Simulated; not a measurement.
A run of the program:

input.yaml

```yaml
crystal:
  lattice:
    - [2.0048454203, -5.0508365081, 0.0]
    - [2.0048454203, 5.0508365081, 0.0]
    - [0.0, 0.0, 3.77495441]
  atoms:
    - { symbol: Ge, position: [0.41049283, 0.58950717, 0.75] }
    - { symbol: Ge, position: [0.58950717, 0.41049283, 0.25] }
    - { symbol: Sc, position: [0.13699073, 0.86300927, 0.75] }
    - { symbol: Sc, position: [0.86300927, 0.13699073, 0.25] }
hamiltonian:
  xc: r2scan
  pseudopotentials: { kind: paw }
kpoints:
  mp_grid: { grid: [7, 7, 7] }
scf:
  occupations: { method: fermi_dirac, width: 0.05 }
output:
  forces: true
  stress: true
  eigenvalues: true
relax:
  f_tol: 0.01
  max_steps: 40
  cell: { stress_tol: 0.05, p_target: 10.0 }
```

Potentials or basis: built-in PAW.

Launch:

```sh
$ dft run input.yaml --threads 2 --pin off --max-ram 5632MiB --backend cpu --events-out ev --progress --plain --runs-dir out
```

Hardware: 2 threads of Arm Neoverse V1 (shared host).

Q: How long does it take, and how much memory?

A: It took 77 s on 2 threads of Arm Neoverse V1, on a shared host, peak memory 0.68 GiB. Counts: scf iterations 49, plane waves 1783, k points 64, bands 30, ion steps 7.
